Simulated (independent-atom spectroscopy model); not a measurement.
Simulated ion backscattering from a thin film (Rutherford cross sections with L'Ecuyer screening, mean atomic weights, no energy loss or resonances); ideal resolution, and atoms about as light as the ion give no peak. Conditions: 0.2 MeV ¹H ions, scattering angle 170°.

Question: Which composition gives this spectrum?

```
energy (keV)  relative intensity
       176.5                17.6
       194.1               100.0
       195.7                88.1
```

In this model the signal per atom, relative to the largest, is 0.0500 for the peak at 176.5, 0.567 for the peak at 194.1, 1.00 for the peak at 195.7.

A. Cs₂WS₄
B. Cs₂W₂S₃
C. Cs₂WS₂
D. Cs₂W₃S₄

Answer: A. Assignments: 176.5 S, 194.1 Cs, 195.7 W. Intensity over signal per atom gives S 17.6/0.0500 ≈ 350, Cs 100.0/0.567 ≈ 180, W 88.1/1.00 ≈ 88, in the ratio 4 : 2 : 1.
